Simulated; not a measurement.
## NaPH4O5: ¹⁷O NMR of the central transition

Cell: a Materials Project structure (computed, not necessarily an observed phase), taken as it stands.

```
Na H P O
1.0
     7.64629    0.00000    0.00000
     0.00000    7.87714    0.00000
     0.00000    0.00000    7.55653
Na H P O
4 16 4 20
Cartesian
  3.8543 3.8244 7.4317
  7.6151 7.7630 3.6534
  0.0312 0.1141 7.4317
  3.7920 4.0527 3.6534
  1.4510 5.7372 1.5983
  6.1952 2.1399 5.3766
  5.9975 2.6717 2.5786
  2.1744 1.2669 2.5786
  2.1151 7.1292 1.7228
  2.3721 1.7987 5.3766
  1.7081 3.1907 5.5010
  7.2503 4.7530 3.5048
  5.5312 0.7479 5.5010
  4.2191 0.8144 7.2831
  5.2742 6.0785 1.5983
  0.3959 3.1241 7.2831
  5.4719 6.6103 6.3569
  5.9382 4.6865 1.7228
  1.6487 5.2054 6.3569
  3.4272 7.0627 3.5048
  2.9057 6.9214 5.6332
  0.9175 2.9828 1.8549
  6.7288 4.8943 5.6332
  4.7406 0.9557 1.8549
  5.9103 0.0032 1.7790
  4.3637 1.5525 0.4197
  1.2369 6.7030 1.6049
  6.4053 6.2016 6.4716
  1.7360 7.8740 5.5572
  0.3672 4.3048 6.2494
  2.5862 2.7644 5.3832
  0.5406 2.3861 0.4197
  6.4093 1.1742 5.3832
  2.0871 3.9354 1.7790
  7.2791 3.5723 2.4711
  5.5591 3.9417 5.5572
  4.1904 7.5109 6.2494
  2.5822 5.6141 6.4716
  7.1057 5.4910 4.1980
  1.2409 1.6756 2.6933
  3.2826 6.3247 4.1980
  5.0601 5.1127 1.6049
  5.0641 2.2630 2.6933
  3.4559 0.3662 2.4711
```

Atoms are numbered from 1 in the order listed; like atoms form one site, named after its first atom.

Computed with an electronic-structure code: DFT, r2SCAN, plane waves and PAW, scalar-relativistic, 500 eV cutoff, Γ-centred 3×3×3 k-points, Fermi–Dirac smearing 0.02 eV.

¹⁷O has I = 5/2 and Q = -25.58 mb (Pyykkö 2018); at 7.05 T its Larmor frequency is ν₀ = 40.7 MHz. Only the quadrupole interaction is simulated: positions count from each site's isotropic chemical shift, and J coupling is left out, as are shift anisotropy and dipolar coupling, which fast spinning averages.

Problem. Simulate the second-order pattern (fast magic-angle spinning, Gaussian broadening 1 kHz) of site O27 (2 H at 0.98–0.99 Å, angle 103°; also 2 Na at 2.47–2.63 Å).

Solution. The calculation gives C_Q = 8.86 MHz and η = 0.78, so ν_Q = 1.33 MHz and the centre of gravity lies at -342 ppm (-13.9 kHz).

(offset (kHz), height): (-33.39, 0), (-31.87, 4), (-30.35, 8), (-28.83, 14), (-27.31, 21), (-25.79, 22), (-24.27, 24), (-22.76, 26), (-21.24, 28), (-19.72, 32), (-18.20, 46), (-16.68, 100), (-15.16, 85), (-13.64, 90), (-12.12, 76), (-10.60, 58), (-9.08, 49), (-7.56, 43), (-6.04, 39), (-4.52, 36), (-3.01, 34), (-1.49, 31), (0.03, 11), (1.55, 0)

The largest force is 0.6 eV/Å, so the atoms aren't at the calculated equilibrium and relaxing them would move these values.

The run behind this (44 atoms in its input) took 3.4 min on one thread of Arm Neoverse V1. The command was `dft run input.yaml --threads 1 --pin off --max-ram 2560MiB --backend cpu --events-out ev --progress --plain --runs-dir out`. The host was shared with other jobs. The program was a development build.
